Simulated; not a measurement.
GaGeTe: the effect of functional

The system is GaGeTe.

```
Te Ge Ga
1.0
     2.03608    1.17553   12.00491
    -2.03608    1.17553   12.00491
     0.00000   -2.35107   12.00491
Te Ge Ga
2 2 2
Cartesian
  0.0000 0.0000 31.9222
  0.0000 0.0000 4.0925
  0.0000 0.0000 24.4095
  0.0000 0.0000 11.6053
  0.0000 0.0000 26.8456
  0.0000 0.0000 9.1691
```

The cell is a database's computed one.

Alike in all runs:

- Program: an electronic-structure code
- Task: band structure
- Potentials or basis: all-electron LAPW, scalar-relativistic
- Cutoff: 299 eV (chosen from the basis error)
- Basis error allowed: 0.002 eV/atom
- k mesh: 8 × 8 × 8
- Occupations: fermi-dirac, width 0.05 eV
- Spin: no spin polarisation

```csv
functional,gap on the mesh (eV),pressure (GPa),largest force (eV/Å)
PBEsol,0.22,-0.6,0.03
LDA,0.11,-2.1,0.13
r2SCAN,?,?,?
```

Problem. What does the run with functional r2SCAN give?

Solution. gap on the mesh 0.60 eV; pressure -0.1 GPa; largest force 0.01 eV/Å.

Caveats: spin-orbit coupling is left out, which moves the levels of the heavy elements.

A k mesh can miss the band edges.

Wall time of the runs with 6 atoms in the input: LDA band structure, 21 s; PBEsol band structure, 21 s; r2SCAN band structure, 23 s. They ran on 4 threads of AMD EPYC 9R45 (Zen 5). This isn't a like-for-like benchmark. The hosts were shared, and the program was a development build.
